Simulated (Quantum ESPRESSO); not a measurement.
## ThSi2 in Quantum ESPRESSO: the effect of Hubbard term

The system is ThSi2.

```
Th Si
1.0
     3.98500    0.00000    0.00000
    -1.99250    3.45111    0.00000
     0.00000    0.00000    4.22000
Th Si
1 2
Direct
  0.00000 0.00000 0.00000
  0.66667 0.33333 0.50000
  0.33333 0.66667 0.50000
```

Alike in all runs:

| Quantity | Value |
| --- | --- |
| Program | Quantum ESPRESSO 7.5 |
| Task | Hubbard U by linear response |
| Functional | PBE |
| Potentials or basis | unnamed-code NC SR PBE actinides with PseudoDojo |
| Cutoff | 952 eV |
| Density cutoff | 3810 eV |
| k mesh | 6 × 6 × 4 |
| Occupations | cold, width 0.2 eV |
| Spin | no spin polarisation |
| Start of the occupations | default |
| Hubbard projectors | ortho-atomic |
| Mixing beta | 0.3 |
| Most SCF iterations | 120 |
| SCF threshold | 6e-10 Ry |
| q mesh | 2 × 2 × 2 |

```csv
Hubbard term,pressure (GPa)
Th f U = 0.0001 eV,6.6
Th f U = 2.0 eV,?
Th f U = 4.0 eV,9.7
Th f U = 6.0 eV,11.4
Th f U = 8.0 eV,13.0
```

Q: What does the run with Hubbard term Th f U = 2.0 eV give?

A: Pressure 8.1 GPa.

Worked out: A straight line through the other rows of the pressure, of slope 0.801 GPa per eV, gives 8.2 GPa, against the run's 8.1.

Caveats: all runs use coarse meshes; U without spin polarisation on a metal has little footing; the U is typed as a test and isn't derived for this compound.

Cost: 5 timed runs behind this (inputs of 3 atoms) needed 7.8 to 11 min of wall time each (median 9 min), on 4 MPI ranks of Intel Xeon Platinum 8259CL (Skylake/Cascade Lake). The hosts were shared with other jobs.
